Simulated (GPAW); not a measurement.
Runs of GPAW 26.7.0 on AlPt. It takes space group Pm-3m (No. 221, cubic). Conventional cell: a = 3.092 Å, b = 3.092 Å, c = 3.092 Å, α = 90.00°, β = 90.00°, γ = 90.00°. Pt (site symmetry m-3m) has 8 Al at 2.68 Å as nearest neighbours. Around Al (site symmetry m-3m) lie 8 Pt at 2.68 Å. Measurements of this composition are mostly on another form, of space group No. 198.

```tsv
task	level	potentials or basis	cell	optimizer	fmax	max steps	convergence	band path	gap on the mesh (eV)	pressure (GPa)	V0 of scaled cells (Å³/atom)	relaxed volume (Å³/atom)	B0 (GPa)
equation of state	PBEsol	PAW data sets generated in the run's folder for this functional, pw	as given	-	-	-	-	-	-	-	14.37	-	201
relaxation of cell and atoms	PBEsol+D3(BJ)+ATM	PAW data sets generated in the run's folder for this functional, pw	relaxed	BFGS	0.02 eV/Å	60	density=1e-05 forces=0.0001	-	none	0.0	-	(a)	-
relaxation of cell and atoms	PBEsol+D3(BJ)	PAW data sets generated in the run's folder for this functional, pw	relaxed	BFGS	0.02 eV/Å	60	density=1e-05 forces=0.0001	-	none	0.0	-	13.94	-
equation of state	LDA	the program's PAW data sets (release 1.2.1) made for this functional, pw	as given	-	-	-	-	-	-	-	14.06	-	212
band structure	PBEsol	PAW data sets generated in the run's folder for this functional, pw	as given	-	-	-	-	GXMGRX,MR	-	(b)	-	-	-
```

Alike in all rows: no spin polarisation; k mesh 9 × 9 × 9; cutoff (eV) 600; smearing fermi-dirac 0.05 eV.

Q: Fill in the values left out.

A: (a) 14.04; (b) -5.2.

Caveats: the real-space grid changes only in steps as the cell moves (some runs); pairwise dispersion overbinds metals, which lowers pressure and volume (some runs).

A k mesh can miss the band edges, and the runs leave out spin-orbit coupling on Pt.

A gap of «none» marks a metal or a gap under the smearing width.

Not every run made on this cell is shown here.

Time and hardware: 5 timed runs behind this (inputs of 2 atoms) took 29 to 82 s of wall time each (median 30 s), on one thread of Arm Neoverse V2 or Intel Xeon 6975P-C (Granite Rapids). For example: PBEsol band structure, 29 s; PBEsol+D3(BJ) cell relaxation, 29 s; LDA equation of state, 76 s; PBEsol equation of state, 82 s. Each time covers all that its run computed. The hosts were shared, so the times are rough.
